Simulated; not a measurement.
**KCoF$_{3}$ under pressure: fit and missing row**

KCoF$_{3}$, Pm-3m, a = 4.048 Å. The structure is a COD entry; whether it is the stable form wasn't checked. The program: r2SCAN+U, PAW, 500 eV, Γ-centred 10×10×10 mesh on 5 atoms, Gaussian smearing 0.10 eV; U_eff Co 3.32 eV; collinear spin, largest moment 2.6 μB. Cell and atoms are relaxed at each pressure, and no other structure is tried, so the rows at high pressure may lie past a change of phase.

```tsv
V (Å³/atom)	P (GPa)
?	40.03
11.290	20.00
12.073	10.00
12.587	5.07
12.976	2.00
13.266	0.02
13.606	-2.00
```

Problem. Take V0 = 13.266 Å³/atom, count pressures from its P0 = 0.02 GPa, fit the third-order Birch–Murnaghan form to the other rows, and predict the missing volume.

Solution. With the Eulerian strain f = ½[(V0/V)^(2/3) − 1] and y = (P − P0)/[3f(1 + 2f)^(5/2)], the form is the line y = B0 + 1.5 B0 (B0′ − 4) f. Rows (f, y): 0.05676, 89.7; 0.03242, 87.7; 0.01782, 86.5; 0.00742, 85.7; -0.00836, 84.0. Means f = 0.02121, y = 86.720; Σ(Δf)² = 0.002466, ΣΔfΔy = 0.2122; the slope is their ratio. y = 84.89 + 86.05 f GPa, so B0 = 84.9 GPa and B0′ = 4 + 2 × (86.05)/(3 × 84.89) = 4.68. P = 40.03 GPa is met at f = 0.09349 (y = 92.93), so V = V0 (1 + 2f)^(−3/2) = 10.258 Å³/atom. The run gave 10.251 Å³/atom, so the fit is 0.007 Å³/atom too high, a small miss on the scale of the series. The form still works here, 91 % of the fitted range beyond its end.

The state reached may not be the lowest one. The cell holds one magnetic atom, so it can only be ferromagnetic; an antiferromagnetic order may lie lower.

Cost: 7 of the runs behind this (inputs of 5 atoms) took 1.8 to 2.7 min of wall time each (median 2.1 min), on one thread of Arm Neoverse V1 or Arm Neoverse V2. Among them: r2SCAN+U cell relaxation, 2.7 min. Launch command: `dft run input.yaml --threads 1 --pin off --max-ram 2560MiB --backend cpu --events-out ev --progress --plain --runs-dir out`. The hosts were shared with other jobs. The program was a development build.
